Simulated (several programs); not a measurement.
## AgNbO3 (P4/mbm): methods side by side

A 10-atom cell of AgNbO3 (P4/mbm) from a materials database, relaxed with r2SCAN in the unnamed code, was computed with several methods. Space group P4/mbm (No. 127), tetragonal; a = 5.535 Å, c = 3.967 Å in the conventional setting, 12.15 Å³ an atom. Around Nb lie 6 O at 1.98–1.99 Å; around Ag lie 4 O at 2.53 Å; around O lie 2 Nb at 1.98 Å; around O lie 2 Nb at 1.99 Å and 2 Ag at 2.53 Å. No spin polarisation and no zero-point or thermal motion.

```
Nb Ag O
1.0
     5.53514    0.00000    0.00000
     0.00000    5.53514    0.00000
     0.00000    0.00000    3.96670
Nb Ag O
2 2 6
Direct
  0.50000 0.50000 0.00000
  0.00000 0.00000 0.00000
  0.50000 0.00000 0.50000
  0.00000 0.50000 0.50000
  0.50000 0.50000 0.50000
  0.00000 0.00000 0.50000
  0.79886 0.70114 0.00000
  0.20114 0.29886 0.00000
  0.70114 0.20114 0.00000
  0.29886 0.79886 0.00000
```

Gaps and times are for a single point on this cell; volume and bulk modulus come from each method's own relaxation or energy curve at fixed shape, which is too stiff where a cell has free coordinates or axes. Times are rough, from shared hosts (Arm Neoverse V1; Intel Xeon Platinum 8259CL CPU @ 2.50GHz). A dagger marks a closed or tiny gap in a crystal that DFT finds insulating: a failure of the method or a wrong SCF state. A double dagger marks a value from a curve with shape and coordinates held. GFN1-xTB (tblite), GFN2-xTB (tblite) treat a cluster of cells at its zone centre, which samples few k points: where these miss a band edge, the gap comes out too large for that reason alone. Gaps from k meshes are read at a limited set of points (mesh, symmetry points, PBE's band edges), so each method's own least gap may be somewhat smaller. xTB and the PM methods were fitted mostly to molecules, and can miss a solid's gap by electronvolts. Minimal bases can be far off for gaps. Times of the plane-wave ladder aren't listed, since it ran on unlike processors and cards. GLLB-SC's gap includes the derivative discontinuity. d marks a direct gap, i an indirect one (no mark: not told apart), a dash a value that wasn't computed or didn't pass its checks.

```json
{"method": "PBEsol", "kind": "semilocal", "gap (eV)": "–", "own volume (Å³/atom)": "11.95", "bulk modulus (GPa)": "–", "atoms computed": "10", "processor time": "–"}
{"method": "light PBE (260 eV and a coarse mesh)", "kind": "light plane-wave", "gap (eV)": "1.00 d", "own volume (Å³/atom)": "–", "bulk modulus (GPa)": "–", "atoms computed": "10", "processor time": "2.8 s"}
{"method": "GFN1-xTB (tblite)", "kind": "tight binding", "gap (eV)": "0.00†", "own volume (Å³/atom)": "–", "bulk modulus (GPa)": "–", "atoms computed": "cluster", "processor time": "–"}
{"method": "LDA", "kind": "semilocal", "gap (eV)": "0.98 d", "own volume (Å³/atom)": "11.60", "bulk modulus (GPa)": "–", "atoms computed": "10", "processor time": "–"}
{"method": "PBE", "kind": "semilocal", "gap (eV)": "1.06 d", "own volume (Å³/atom)": "12.45", "bulk modulus (GPa)": "196‡", "atoms computed": "10", "processor time": "–"}
{"method": "PBE/SZV (CP2K)", "kind": "small basis", "gap (eV)": "0.42 d", "own volume (Å³/atom)": "12.93‡", "bulk modulus (GPa)": "186‡", "atoms computed": "10", "processor time": "–"}
{"method": "GFN2-xTB (tblite)", "kind": "tight binding", "gap (eV)": "0.00†", "own volume (Å³/atom)": "–", "bulk modulus (GPa)": "–", "atoms computed": "cluster", "processor time": "–"}
{"method": "r2SCAN", "kind": "semilocal", "gap (eV)": "1.36 d", "own volume (Å³/atom)": "12.15", "bulk modulus (GPa)": "218‡", "atoms computed": "10", "processor time": "–"}
{"method": "GLLB-SC (GPAW)", "kind": "model potential", "gap (eV)": "3.18", "own volume (Å³/atom)": "–", "bulk modulus (GPa)": "–", "atoms computed": "10", "processor time": "–"}
{"method": "PBE/DZVP (CP2K)", "kind": "small basis", "gap (eV)": "1.00 d", "own volume (Å³/atom)": "12.48‡", "bulk modulus (GPa)": "193‡", "atoms computed": "10", "processor time": "–"}
{"method": "PBE+SOC", "kind": "semilocal", "gap (eV)": "1.01 d", "own volume (Å³/atom)": "–", "bulk modulus (GPa)": "–", "atoms computed": "10", "processor time": "–"}
{"method": "LC-ωPBE", "kind": "hybrid", "gap (eV)": "7.41 d", "own volume (Å³/atom)": "–", "bulk modulus (GPa)": "–", "atoms computed": "10", "processor time": "–"}
{"method": "HSE06", "kind": "hybrid", "gap (eV)": "2.35 d", "own volume (Å³/atom)": "–", "bulk modulus (GPa)": "–", "atoms computed": "10", "processor time": "–"}
{"method": "PBE0", "kind": "hybrid", "gap (eV)": "3.07 d", "own volume (Å³/atom)": "–", "bulk modulus (GPa)": "–", "atoms computed": "10", "processor time": "–"}
{"method": "DDH-PBE0", "kind": "hybrid", "gap (eV)": "1.97 d", "own volume (Å³/atom)": "–", "bulk modulus (GPa)": "–", "atoms computed": "10", "processor time": "–"}
```

Against HSE06 (2.35 eV) and with closed or daggered gaps left aside, the nearest gap at the points sampled is that of DDH-PBE0 (-0.38 eV) and the farthest that of LC-ωPBE (+5.06 eV). HSE06 is only a yardstick of convenience, and nearness to it can be luck.

Volumes against r2SCAN's: PBEsol -1.6 %, LDA -4.5 %, PBE +2.5 %.

Runs without a result: PM7 (MOPAC) (single point).

Only the rows marked +SOC include spin-orbit coupling.
